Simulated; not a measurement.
This script drives the program's Python interface.

Script `reaction_k2nacl3.py`:
```python
"""Reaction energy of K2NaCl3 from KCl and NaCl, after relaxing atoms and volume at fixed cell shape."""

from collections import Counter
import logging
import sys
import warnings

import dft
import numpy as np
from pymatgen.analysis.reaction_calculator import ComputedReaction
from pymatgen.entries.computed_entries import ComputedEntry

logging.basicConfig(stream=sys.stdout, format="[%(levelname)s] %(message)s")
logger = logging.getLogger("k2nacl3")
logger.setLevel(logging.INFO)

PHASES = {
    "K2NaCl3 P-3m1": (
        [[4.273973, 0.0, 0.0], [-2.136986, 3.701369, 0.0], [0.0, 0.0, 10.570674]],
        [
            ("K", [1 / 3, 2 / 3, 0.679023]),
            ("K", [2 / 3, 1 / 3, 0.320977]),
            ("Na", [0.0, 0.0, 0.0]),
            ("Cl", [1 / 3, 2 / 3, 0.142992]),
            ("Cl", [2 / 3, 1 / 3, 0.857008]),
            ("Cl", [0.0, 0.0, 0.5]),
        ],
    ),
    "KCl Fm-3m": (
        [[0.0, 3.14647, 3.14647], [3.14647, 0.0, 3.14647], [3.14647, 3.14647, 0.0]],
        [
            ("K", [0.0, 0.0, 0.0]),
            ("Cl", [0.5, 0.5, 0.5]),
        ],
    ),
    "NaCl Fm-3m": (
        [[0.0, 2.81, 2.81], [2.81, 0.0, 2.81], [2.81, 2.81, 0.0]],
        [
            ("Na", [0.0, 0.0, 0.0]),
            ("Cl", [0.5, 0.5, 0.5]),
        ],
    ),
}


def build(vectors, sites):
    crystal = dft.Crystal(lattice=dft.Lattice.of(vectors))
    for symbol, position in sites:
        crystal = crystal.atom(symbol, position)
    return crystal


def ground_state(name, crystal):
    calc = (
        crystal.calculation()
        .functional("lda")
        .basis(420)  # plane waves up to this kinetic energy
        .kpoints(spacing=0.3)  # sampling of the Brillouin zone
        .occupations("gaussian", width=0.02)  # fractional filling near the Fermi level
        .stress()  # GPa
    )
    calc = calc.relax(force_tolerance=0.02, max_steps=60, fix_cell=["shape"])
    return calc.run(threads=1, backend="cpu")


def counts(outcome):
    return Counter(site.symbol for site in outcome.lattice.sites)


def volume_per_atom(outcome):
    return abs(np.linalg.det(outcome.lattice.cell_ang)) / len(outcome.lattice.sites)


def main() -> None:
    warnings.simplefilter("ignore", dft.DeckWarning)

    phases = {name: build(*cell) for name, cell in PHASES.items()}

    done = {name: ground_state(name, crystal) for name, crystal in phases.items()}

    entry = {name: ComputedEntry(dict(counts(o)), o.report["energy_sigma0_ev"]) for name, o in done.items()}
    reaction = ComputedReaction([entry["KCl Fm-3m"], entry["NaCl Fm-3m"]], [entry["K2NaCl3 P-3m1"]])
    reaction.normalize_to(entry["K2NaCl3 P-3m1"].composition.reduced_composition)
    print(reaction)
    print("energy per formula unit of the product:", round(reaction.calculated_reaction_energy, 4), "eV")
    for name, o in done.items():
        logger.info(f"  {name:18s} {volume_per_atom(o):7.3f} A^3/atom")


if __name__ == "__main__":
    main()
```

It is started by `python reaction_k2nacl3.py`. Estimate its wall time and peak memory on 1 thread of Arm Neoverse V2, with other jobs on the host.

It took about 23 s, with a peak of 0.57 GiB, for 3 runs of the engine.

Running `python reaction_k2nacl3.py` prints:
```text
2 KCl + NaCl -> K2NaCl3
energy per formula unit of the product: 0.0828 eV
[INFO]   K2NaCl3 P-3m1       25.333 A^3/atom
[INFO]   KCl Fm-3m           28.076 A^3/atom
[INFO]   NaCl Fm-3m          20.396 A^3/atom
```

Notes:
- Atoms and volume are relaxed with the cell's shape held, which in cells of lower than cubic symmetry can hide stresses and shift volumes.
- The cells come from databases of deposited and of computed structures, and not all need be stable phases.
- The reactants and the product are the structures named, not necessarily the lowest of each compound, so sign and change of volume hang on that choice. A semilocal functional's error on such energies is often 0.05 to 0.1 eV an atom, and 0.1 to 0.3 eV against gases such as O2 or F2.
